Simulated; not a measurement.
# EuMg2Bi2 (P-3m1): further runs

The runs below take EuMg2Bi2 through density of states, with r2SCAN+U.

Program: an electronic-structure code. These are calculated values, not measurements. Logs are shortened: lines on timing, memory, paths and dates and some standing lists are left out, and cuts for length are marked.

## Step 1: Starting point

Symmetry: P-3m1, No. 164, trigonal system. Conventional cell: a = 4.772 Å, b = 4.772 Å, c = 7.837 Å, α = 90.00°, β = 90.00°, γ = 120.00°. Bi (site symmetry 3m) is surrounded by 4 Mg at 2.92 to 2.96 Å. Around Eu (site symmetry -3m) lie 6 Bi at 3.38 Å. Around Mg (site symmetry 3m) lie 4 Bi at 2.92 to 2.96 Å.

## Step 2: Density of states, r2SCAN+U, collinear spin, ferromagnetic start

input.yaml

```yaml
crystal:
  lattice:
    - [4.7716, 0.0, 0.0]
    - [-2.3858, 4.1323268167, 0.0]
    - [0.0, 0.0, 7.8365]
  atoms:
    - { symbol: Bi, position: [0.3333333333, 0.6666666667, 0.75008] }
    - { symbol: Bi, position: [0.6666666667, 0.3333333333, 0.24992] }
    - { symbol: Eu, position: [0.0, 0.0, 0.0], spin: 7.0 }
    - { symbol: Mg, position: [0.3333333333, 0.6666666667, 0.3724] }
    - { symbol: Mg, position: [0.6666666667, 0.3333333333, 0.6276] }
hamiltonian:
  xc: r2scan
  pseudopotentials: { kind: paw }
  hubbard: { sites: [{ species: Eu, l: f, u_eff: 5.0 }] }
magnetization:
  spin_polarized: true
kpoints:
  mp_grid: { grid: [5, 5, 3] }
scf:
  occupations: { method: fermi_dirac, width: 0.05 }
  n_extra_bands: 12
output:
  forces: true
  stress: true
  eigenvalues: true
  dos: { projected: false, de: 0.05, nscf_kmesh: { grid: [8, 8, 5] } }
```

Potentials or basis: built-in PAW.

Launch:

```
> dft run input.yaml --threads 2 --pin off --max-ram 5632MiB --backend cpu --events-out ev --progress --plain --runs-dir out
```

The log of the run:

```text
Warning: RAYON_NUM_THREADS=2 ignored (pool sized by the plan → 2); use --threads N
Bi: projections on atomic orbitals take those of the free atom [Xe 4f14] 5d10 6s2 6p3, of charge +0.00 (hamiltonian.pseudopotentials.projection_atoms); the dataset's partial waves leave at most 4.7e-5 of an orbital's norm unspanned inside its sphere
Eu: projections on atomic orbitals take those of the free atom [Kr 4d10] 4f7 5s2 5p6 5d0 6s2, of charge +0.00 (hamiltonian.pseudopotentials.projection_atoms); the dataset's partial waves leave at most 1.0e-3 of an orbital's norm unspanned inside its sphere
Mg: projections on atomic orbitals take those of the free atom [He] 2s2 2p6 3s2, of charge +0.00 (hamiltonian.pseudopotentials.projection_atoms); the dataset's partial waves leave at most 2.0e-8 of an orbital's norm unspanned inside its sphere
scf.n_extra_bands = 12 over 34 filled bands (N_el = 67.0): the run solves 46 bands
Engine: dft, aarch64-unknown-linux-gnu
Pseudopotentials: kind: paw
Pseudopotential: Bi, paw, valence charge 15, recommended cutoff 500 eV (meta_gga), Bi.paw
Pseudopotential: Eu, paw, valence charge 17, recommended cutoff 500 eV (meta_gga), Eu.paw
Pseudopotential: Mg, paw, valence charge 10, recommended cutoff 500 eV (meta_gga), Mg.paw
Functional definition: r2SCAN
  parameter k0 = 0.174
  parameter k1 = 0.065
  parameter a1 = 4.9479
  exchange = r2scan_x(k0 = k0, k1 = k1, a1 = a1)
  correlation = r2scan_c
Crystal: 5 atoms, lattice volume = 154.519 Å³
Basis set: ecut = 500 eV, 3935 PW (Γ), exchange–correlation on 144×144×240 points (64 copies of the dense FFT grid, shifted against one another)
Bands: 46, of which v1, the nominal top of the filled ones, is band 34 counted from 1 (33 counted from 0)
Symmetry: 12 space group operations
Space group: P-3m1 (ITA 164), of the structure as read, at distance tolerance 5.4e-5 Å
Magnetic group: BNS 164.85 (UNI 1315), of the structure as read, at distance tolerance 5.4e-5 Å
k-points: 12 of 75
Non-local potential: Bi, projectors of the file, l = 0: 2, l = 1: 2, l = 2: 2, l = 3: 2
Non-local potential: Eu, projectors of the file, l = 0: 3, l = 1: 2, l = 2: 2, l = 3: 3
Non-local potential: Mg, projectors of the file, l = 0: 3, l = 1: 2, l = 2: 1
PAW form: soft (Blöchl's): semilocal exchange-correlation on the pseudo side does not see the compensation charge
PAW frozen core: Bi, regenerated for the run's functional (the file was generated under x = pbe(κ = 0.804, μ = 0.2195149727645171), c = pbe(β = 0.06672455060314922))
PAW frozen core: Eu, regenerated for the run's functional (the file was generated under x = pbe(κ = 0.804, μ = 0.2195149727645171), c = pbe(β = 0.06672455060314922))
PAW frozen core: Mg, regenerated for the run's functional (the file was generated under x = pbe(κ = 0.804, μ = 0.2195149727645171), c = pbe(β = 0.06672455060314922))
PAW one-centre angular grid: Bi, 590 points (default); XC on 160 Gauss nodes
PAW one-centre angular grid: Eu, 2702 points (default); XC on 160 Gauss nodes
PAW one-centre angular grid: Mg, 302 points (default); XC on 224 Gauss nodes
Initial density: superposition of atomic densities (chi_scale 0.1, normalization cell)
Starting moments: Σ|m| = 7 μB on 1 of 5 sites
Initial wavefunctions: pseudopotential atomic-orbital guess
Functional: x = r2scan, c = r2scan; τ floored in thin density (d = 2e-4 eV/Å³)
SCF iter   1: F=—  HF=-37454.904193 eV  |F-HF|=—  |Δ(HF+E_count)|=         —  Δρ=1.66e-1 (↑1.66e-1 ↓1.26e-1)  dr2=4.87e0  dr2_τ=3.07e-1  dr2_m=3.00e1  M=7.001 μB ∫|m|=7.694 μB  β_m=1.00  ethr=3.10e-3  ⟨swp⟩=7.8  Hψ=4380  notcnv=0  defer=1
[... 11 lines left out ...]
SCF iter  11: F=—  HF=-37458.650871 eV  |F-HF|=—  |Δ(HF+E_count)|=   2.88e-2  Δρ=5.06e-4 (↑4.43e-4 ↓5.06e-4)  dr2=9.48e-6  dr2_τ=3.56e-5  dr2_m=3.18e-4  M=7.000 μB ∫|m|=7.273 μB  β_m=1.20  ethr=7.21e-9  ⟨swp⟩=3.0  Hψ=2224  notcnv=0  defer=112
Mixer restart at iter 11: flushing history
spin-set hold released at iteration 11 (settled: charge residual and site-moment steps within their bounds): the magnetisation degrees of freedom join the quasi-Newton model from the next iteration; the mixer history was flushed
SCF iter  12: F=—  HF=-37458.668797 eV  |F-HF|=—  |Δ(HF+E_count)|=   1.79e-2  Δρ=1.70e-4 (↑1.28e-4 ↓1.70e-4)  dr2=5.36e-6  dr2_τ=2.28e-5  dr2_m=3.10e-5  M=7.000 μB ∫|m|=7.271 μB  β_m=1.20  ethr=7.21e-9  ⟨swp⟩=3.8  Hψ=2357  notcnv=0  defer=112  κ⁻¹=1.0e0(r=1)
SCF iter  13: F=—  HF=-37458.678146 eV  |F-HF|=—  |Δ(HF+E_count)|=   9.35e-3  Δρ=6.98e-5 (↑5.46e-5 ↓6.98e-5)  dr2=1.96e-6  dr2_τ=1.87e-6  dr2_m=5.26e-6  M=7.000 μB ∫|m|=7.269 μB  β_m=1.20  ethr=7.21e-9  ⟨swp⟩=3.0  Hψ=2219  notcnv=0  defer=112  κ⁻¹=8.1e-2(r=2)
SCF iter  14: F=—  HF=-37458.681439 eV  |F-HF|=—  |Δ(HF+E_count)|=   3.29e-3  Δρ=3.07e-5 (↑3.07e-5 ↓2.41e-5)  dr2=2.69e-7  dr2_τ=2.32e-7  dr2_m=9.79e-7  M=7.000 μB ∫|m|=7.268 μB  β_m=1.20  ethr=2.92e-9  ⟨swp⟩=3.0  Hψ=2220  notcnv=0  defer=112  κ⁻¹=8.8e-3(r=3)
SCF iter  15: F=—  HF=-37458.681944 eV  |F-HF|=—  |Δ(HF+E_count)|=   5.05e-4  Δρ=1.55e-5 (↑1.55e-5 ↓7.19e-6)  dr2=3.42e-7  dr2_τ=1.91e-8  dr2_m=3.65e-8  M=7.000 μB ∫|m|=7.268 μB  β_m=1.20  ethr=1.49e-10  ⟨swp⟩=19.5  Hψ=8011  notcnv=0  κ⁻¹=6.8e-4(r=4)
SCF iter  16: F=—  HF=-37458.681938 eV  |F-HF|=—  |Δ(HF+E_count)|=   6.35e-6  Δρ=1.30e-5 (↑1.30e-5 ↓5.61e-6)  dr2=2.36e-7  dr2_τ=1.17e-8  dr2_m=2.47e-8  M=7.000 μB ∫|m|=7.268 μB  β_m=1.20  ethr=4.01e-10  ⟨swp⟩=2.0  Hψ=1517  notcnv=0  κ⁻¹=8.2e-5(r=5)
SCF iter  17: F=—  HF=-37458.681932 eV  |F-HF|=—  |Δ(HF+E_count)|=   5.56e-6  Δρ=3.66e-6 (↑2.00e-6 ↓3.66e-6)  dr2=1.09e-8  dr2_τ=1.00e-8  dr2_m=9.47e-9  M=7.000 μB ∫|m|=7.268 μB  β_m=1.20  ethr=1.49e-10  ⟨swp⟩=5.4  Hψ=4705  notcnv=0  κ⁻¹=1.1e-5(r=6)
SCF iter  18: F=—  HF=-37458.681942 eV  |F-HF|=—  |Δ(HF+E_count)|=   9.53e-6  Δρ=1.65e-6 (↑1.65e-6 ↓9.62e-7)  dr2=5.38e-9  dr2_τ=1.53e-10  dr2_m=2.68e-10  M=7.000 μB ∫|m|=7.268 μB  β_m=1.20  ethr=1.62e-11  ⟨swp⟩=7.5  Hψ=4745  notcnv=0  κ⁻¹=2.0e-6(r=7)
SCF iter  19: F=-37458.681942 eV  HF=-37458.681942 eV  |F-HF|=2.54e-9  |Δ(HF+E_count)|=   2.47e-8  Δρ=4.93e-7 (↑4.93e-7 ↓3.44e-7)  dr2=6.28e-10  dr2_τ=2.09e-11  dr2_m=2.80e-11  M=7.000 μB ∫|m|=7.268 μB  ethr=8.03e-12  ⟨swp⟩=3.5  Hψ=2646  notcnv=0
SCF 1 converged in 19 iterations: F = -37458.681942 eV  dr2 = 6.28e-10
this state was not tested for a lower state beside it, because the mixer in use, unlike msr1, does not test its closes by its own steps (another_mixer; see scf.mixing.algorithm and scf.lower_state_search)
NSCF: frozen V_eff on 40 k-points
SCF converged after 19 iterations
Magnetization: 7.0000 μB (37.0000 up, 30.0000 down)
Absolute magnetization: 7.2689 μB (∫|ρ↑−ρ↓|, with the PAW one-centre terms)
Spin contamination: 0.0188 ħ² per cell (⟨S²⟩ above its minimum at these occupations)
Per-site moments (μB) at R_I (Å): [(-0.023340384023023877, 1.203385788769975), (-0.023340384023024408, 1.2033857887699753), (6.980376328122585, 1.394292932455002), (-0.013071983370382212, 1.2033857887699753), (-0.013071983370381722, 1.203385788769975)]
Free energy (F): -37458.681942 eV
Harris-Foulkes:  -37458.681942 eV  (|F-HF|=2.54e-9)
Internal energy: -37458.681929 eV  (E = F + TS)
E sigma→0 (E₀):  -37458.681936 eV
Entropy (-TS):   -0.000012 eV (-0.002 meV/atom)
Fermi energy:    8.744716 eV
--- Per-component energies (eV) ---
  E_band       = -1024.120410
  E_kinetic    = 1106.084812
  E_local      = -8673.376894  (includes V_loc(G=0)·N_el)
  E_nonlocal   = 1790.266690
  E_hartree    = 3126.626767
  E_xc         = -503.592915
  E_vxc        = -612.504760  (∫ρ·V_xc dr)
  E_hubbard    = 0.053039  (on-site DFT+U / exact-exchange correction)
  E_vhub       = -17.386666  (the Hubbard potential's part of the band-sum identity)
  E_paw        = -28385.308612  (= ΣΔE_a)
  E_vpaw       = -910.017894  (= ΣTr[D̂ρ^β])
  E_aug_tail   = -0.000552  (compensation charges beyond the density's cutoff)
  E_vtau       = 39.560527  (kinetic-family band-sum trace: ∫τ·v_τ [+ j·A + Jᵃ·Aᵃ] dr)
  E_ewald      = -5921.413687
  E_core_change = 1.979422  (= ΣΔE_core)
  E_smearing   = -0.000012  (= −TS)
  E_closure    = 0.000000  (closes the sum)
  Σ components = -37458.681942   (vs F -37458.681942, Δ=0.00e0)
--- Forces (eV/Å), atoms counted from 1 ---
  atom   1  Bi     0.00000000     0.00000000    -0.01943610
  atom   2  Bi     0.00000000     0.00000000     0.01943610
  atom   3  Eu     0.00000000     0.00000000     0.00000000
  atom   4  Mg     0.00000000    -0.00000000     0.02184844
  atom   5  Mg     0.00000000     0.00000000    -0.02184844
  max |Σ_I F_I| component: 3.24e-17 eV/Å
--- Stress (GPa, compression-positive) ---
        0.884212       0.000000       0.000000
        0.000000       0.884212       0.000000
        0.000000       0.000000       0.728858
  P = ⅓ Tr σ = 0.8324 GPa (8.324 kbar)
--- Band table (eV; the first three rows and the last of 24) ---
  k-point 0 ↑: bands = ["-70.9753", "-70.9748", "-36.0744", "-36.0744", "-36.0743", "-36.0710", "-36.0710", "-36.0707", "-33.8999", "-14.2784", "-14.2784", "-14.2682", "-14.2682", "-14.2495", "-14.2493", "-14.2240", "-14.2240", "-14.2215", "-14.2215", "-12.1865", "-12.1187", "-12.1187", "-3.1237", "-2.3792", "3.9621", "6.2055", "6.2192", "6.2192", "6.3148", "6.3421", "6.3421", "6.3794", "6.8960", "6.8960", "8.3187", "8.3187", "8.3675", "9.2778", "9.7631", "10.3931", "10.7042", "10.7042", "11.3585", "11.3585", "12.4600", "12.4600"]
  k-point 1 ↑: bands = ["-70.9753", "-70.9747", "-36.0744", "-36.0744", "-36.0743", "-36.0710", "-36.0710", "-36.0707", "-33.8999", "-14.2806", "-14.2806", "-14.2659", "-14.2659", "-14.2500", "-14.2488", "-14.2240", "-14.2240", "-14.2215", "-14.2215", "-12.1867", "-12.1188", "-12.1188", "-2.9650", "-2.5882", "4.5396", "6.0836", "6.2002", "6.2002", "6.3090", "6.3432", "6.3432", "6.3794", "6.7553", "7.0971", "7.0971", "7.9405", "7.9405", "9.6582", "10.3389", "10.5902", "10.5902", "11.5670", "12.0479", "12.0479", "12.9782", "12.9782"]
  k-point 2 ↑: bands = ["-70.9752", "-70.9748", "-36.0747", "-36.0745", "-36.0745", "-36.0709", "-36.0708", "-36.0706", "-33.8995", "-14.2778", "-14.2767", "-14.2707", "-14.2658", "-14.2479", "-14.2477", "-14.2247", "-14.2237", "-14.2218", "-14.2201", "-12.1753", "-12.1448", "-12.1232", "-2.9230", "-2.3312", "4.3015", "5.6967", "6.0030", "6.2148", "6.2337", "6.3000", "6.3334", "6.3487", "6.3752", "6.6731", "6.8496", "7.7103", "7.7495", "9.8775", "10.1949", "11.1621", "11.3228", "11.4485", "11.8029", "12.1363", "12.9181", "13.5318"]
  k-point 11 ↓: bands = ["-70.9775", "-70.9774", "-36.0787", "-36.0785", "-36.0785", "-36.0742", "-36.0739", "-36.0739", "-30.1413", "-14.2778", "-14.2749", "-14.2719", "-14.2688", "-14.2522", "-14.2512", "-14.2305", "-14.2292", "-14.2283", "-14.2263", "-9.5291", "-9.4733", "-9.4717", "-2.3948", "-2.2571", "4.3375", "4.5117", "5.6589", "6.1936", "6.6120", "6.9391", "10.3193", "10.9121", "11.5452", "11.9118", "12.3200", "13.0666", "13.2927", "14.2177", "14.4588", "15.0249", "15.5548", "15.7726", "16.3927", "16.7498", "16.8712", "17.0316"]
Occupation matrices written to <dir>
```

Run time: 37 s. Hardware: 2 threads of Arm Neoverse V2, shared host; peak memory 1 GiB.

Results:

* Free energy: -37458.6819 eV
* Pressure: 0.8 GPa
* Largest force: 0.022 eV/Å
* Band gap on the k mesh: 0.83 eV, indirect (least direct gap 0.91 eV)
* Net moment: 7.00 μB per cell
* Absolute moment: 7.27 μB per cell
* Site moments: Bi -0.02; Eu +6.98; Mg -0.01 μB

Forces on the atoms (eV/Å):
```
Bi   0.000  0.000 -0.019
Bi   0.000  0.000  0.019
Eu   0.000  0.000  0.000
Mg   0.000  0.000  0.022
Mg   0.000  0.000 -0.022
```

States per cell in windows of 0.5 eV (zero at the valence-band top; states under -8 eV left out):
```
from (eV)    up  down
     -8.0  0.00  0.00
     -7.5  0.00  0.00
     -7.0  0.00  0.00
     -6.5  0.00  0.00
     -6.0  0.00  0.00
     -5.5  0.00  0.00
     -5.0  0.00  0.00
     -4.5  0.34  0.24
     -4.0  1.25  1.30
     -3.5  0.25  0.24
     -3.0  0.61  0.43
     -2.5  5.32  0.96
     -2.0  3.43  1.12
     -1.5  1.29  1.27
     -1.0  0.42  0.38
     -0.5  0.09  0.05
      0.0  0.00  0.00
      0.5  0.03  0.00
      1.0  0.36  0.13
      1.5  0.67  0.57
      2.0  1.04  0.87
      2.5  1.32  0.83
      3.0  1.19  1.31
      3.5  1.59  1.09
      4.0  0.91  0.95
      4.5  0.71  1.41
      5.0  0.68  0.78
      5.5  0.42  0.86
      6.0  0.06  1.18
      6.5  0.00  1.13
      7.0  0.00  1.24
      7.5  0.00  0.98
```

Eigenvalues of the final occupation matrices:
```tsv
site	spin	trace	eigenvalues
site 1	1	6.99	1.00 1.00 1.00 1.00 1.00 1.00 1.00
site 1	2	0.01	0.00 0.00 0.00 0.00 0.00 0.00 0.00
```

Caveat: the magnetic or orbital state may not be the lowest; odd divisions of the mesh miss points on the zone boundary, where band edges often lie, so the gap on the mesh can be too wide; spin-orbit coupling is left out, which as a rule narrows the gap of such compounds by several tenths of an eV; the PAW data sets come from PBE, with cores solved anew for the run's functional, which leaves a small shift of forces and pressure; the density of states is complete only up to the lowest level of the last band computed.

## Step 3: Density of states, r2SCAN+U, collinear spin, ferromagnetic start

Edit input.yaml of step 2 so:

```diff
@@ -14,3 +14,3 @@
   pseudopotentials: { kind: paw }
-  hubbard: { sites: [{ species: Eu, l: f, u_eff: 5.0 }] }
+  hubbard: { sites: [{ species: Eu, l: f, u_eff: 6.0 }] }
 magnetization:
```

Potentials or basis: built-in PAW.

Launch:

```
> dft run input.yaml --threads 2 --pin off --max-ram 5632MiB --backend cpu --events-out ev --progress --plain --runs-dir out
```

Wall time 34 s (2 threads of Arm Neoverse V2, shared host); peak memory 1 GiB.

It converged, with:

```yaml
Free_energy: -37458.6720 eV
Pressure: 0.9 GPa
Largest_force: 0.025 eV/Å
Band_gap_on_the_k_mesh: 0.85 eV, indirect (least direct gap 0.93 eV)
Net_moment: 7.00 μB per cell
Absolute_moment: 7.27 μB per cell
Site_moments: Bi -0.02; Eu +6.98; Mg -0.01 μB
```

Forces on the atoms (eV/Å):
```
Bi   0.000  0.000 -0.025
Bi   0.000  0.000  0.025
Eu   0.000  0.000  0.000
Mg   0.000  0.000  0.023
Mg   0.000  0.000 -0.023
```

Stress tensor (GPa, compression positive):
```
0.91 0.00 0.00
0.00 0.91 0.00
0.00 0.00 0.76
```

Levels at points of the mesh, in eV from the valence-band top:
Spin up:
| k point | band 33 | band 34 | band 35 | band 36 | band 37 | band 38 | band 39 | band 40 | band 41 | band 42 |
| --- | --- | --- | --- | --- | --- | --- | --- | --- | --- | --- |
| (0.00, 0.00, 0.00) | -1.45 | -1.45 | -0.05 | -0.05 | 0.00 | 0.93 | 1.42 | 2.05 | 2.36 | 2.36 |
Spin down:
| k point | band 26 | band 27 | band 28 | band 29 | band 30 | band 31 | band 32 | band 33 | band 34 | band 35 |
| --- | --- | --- | --- | --- | --- | --- | --- | --- | --- | --- |
| (0.00, 0.00, 0.00) | -1.36 | -1.36 | -0.21 | -0.21 | -0.16 | 1.12 | 1.39 | 2.62 | 3.05 | 3.05 |

States per cell in windows of 1 eV (zero at the valence-band top; states under -8 eV left out):
| from (eV) | up | down |
| --- | --- | --- |
| -8.0 | 0.00 | 0.00 |
| -7.0 | 0.00 | 0.00 |
| -6.0 | 0.00 | 0.00 |
| -5.0 | 0.35 | 0.24 |
| -4.0 | 1.55 | 1.54 |
| -3.0 | 8.21 | 1.39 |
| -2.0 | 2.43 | 2.40 |
| -1.0 | 0.46 | 0.43 |
| 0.0 | 0.03 | 0.00 |
| 1.0 | 1.03 | 0.70 |
| 2.0 | 2.36 | 1.70 |
| 3.0 | 2.78 | 2.39 |
| 4.0 | 1.63 | 2.34 |
| 5.0 | 1.11 | 1.65 |
| 6.0 | 0.06 | 2.29 |
| 7.0 | 0.00 | 2.19 |

Eigenvalues of the final occupation matrices:
| site | spin | trace | eigenvalues |
| --- | --- | --- | --- |
| site 1 | 1 | 6.99 | 1.00 1.00 1.00 1.00 1.00 1.00 1.00 |
| site 1 | 2 | 0.01 | 0.00 0.00 0.00 0.00 0.00 0.00 0.00 |

Caveat: the magnetic or orbital state may not be the lowest; odd divisions of the mesh miss points on the zone boundary, where band edges often lie, so the gap on the mesh can be too wide; spin-orbit coupling is left out, which as a rule narrows the gap of such compounds by several tenths of an eV; the PAW data sets come from PBE, with cores solved anew for the run's functional, which leaves a small shift of forces and pressure; the density of states is complete only up to the lowest level of the last band computed.

## Step 4: Density of states, r2SCAN+U, collinear spin, ferromagnetic start

Edit input.yaml of step 3 so:

```diff
@@ -14,3 +14,3 @@
   pseudopotentials: { kind: paw }
-  hubbard: { sites: [{ species: Eu, l: f, u_eff: 6.0 }] }
+  hubbard: { sites: [{ species: Eu, l: f, u_eff: 3.0 }] }
 magnetization:
@@ -27 +27,5 @@
   dos: { projected: false, de: 0.05, nscf_kmesh: { grid: [8, 8, 5] } }
+  write_density: true
+  write_potential: true
+  elf: true
+  volumetric_format: npy
```

Launch:

```
> dft run input.yaml --threads 2 --pin off --max-ram 5632MiB --backend cpu --events-out ev --progress --plain --runs-dir out
```

Run time: 39 s. Hardware: 2 threads of Arm Neoverse V2, shared host; peak memory 1 GiB.

Results (log left out):

```yaml
Free_energy: -37458.7065 eV
Pressure: 0.8 GPa
Largest_force: 0.018 eV/Å
Band_gap_on_the_k_mesh: 0.73 eV, indirect (least direct gap 0.82 eV)
Net_moment: 7.00 μB per cell
Absolute_moment: 7.26 μB per cell
Site_moments: Bi -0.02; Eu +6.97; Mg -0.01 μB
```

Forces on the atoms (eV/Å):
```
Bi   0.000  0.000 -0.005
Bi   0.000  0.000  0.005
Eu   0.000  0.000  0.000
Mg   0.000  0.000  0.018
Mg   0.000  0.000 -0.018
```

Stress tensor (GPa, compression positive):
```
0.82 0.00 0.00
0.00 0.82 0.00
0.00 0.00 0.65
```

Levels at points of the mesh, in eV from the valence-band top:
Spin up:
```
           k point  band 34  band 35  band 36  band 37  band 38  band 39  band 40  band 41
(0.00, 0.00, 0.00)    -1.13    -0.04    -0.04     0.00     0.82     1.31     1.93     2.24
```
Spin down:
| k point | band 28 | band 29 | band 30 | band 31 | band 32 | band 33 |
| --- | --- | --- | --- | --- | --- | --- |
| (0.00, 0.00, 0.00) | -0.34 | -0.34 | -0.29 | 1.01 | 1.27 | 2.50 |

States per cell in windows of 0.5 eV (zero at the valence-band top; states under -8 eV left out):
```tsv
from (eV)	up	down
-8.0	0.00	0.00
-7.5	0.00	0.00
-7.0	0.00	0.00
-6.5	0.00	0.00
-6.0	0.00	0.00
-5.5	0.00	0.00
-5.0	0.00	0.00
-4.5	0.48	0.33
-4.0	1.14	1.24
-3.5	0.24	0.23
-3.0	0.57	0.47
-2.5	1.11	1.02
-2.0	1.76	1.14
-1.5	6.02	1.21
-1.0	1.54	0.33
-0.5	0.15	0.03
0.0	0.00	0.00
0.5	0.05	0.00
1.0	0.41	0.17
1.5	0.70	0.63
2.0	1.06	0.90
2.5	1.33	0.82
3.0	1.17	1.31
3.5	1.64	1.13
4.0	0.81	0.92
4.5	0.75	1.44
5.0	0.65	0.72
5.5	0.38	0.91
6.0	0.04	1.27
6.5	0.00	1.17
7.0	0.00	1.34
7.5	0.00	1.88
```

Eigenvalues of the final occupation matrices:
```tsv
site	spin	trace	eigenvalues
site 1	1	6.98	1.00 1.00 1.00 1.00 1.00 1.00 1.00
site 1	2	0.01	0.00 0.00 0.00 0.00 0.00 0.00 0.00
```

Caveat: the magnetic or orbital state may not be the lowest; odd divisions of the mesh miss points on the zone boundary, where band edges often lie, so the gap on the mesh can be too wide; spin-orbit coupling is left out, which as a rule narrows the gap of such compounds by several tenths of an eV; the PAW data sets come from PBE, with cores solved anew for the run's functional, which leaves a small shift of forces and pressure; the density of states is complete only up to the lowest level of the last band computed.

(Part 1 of 2 ends here.)
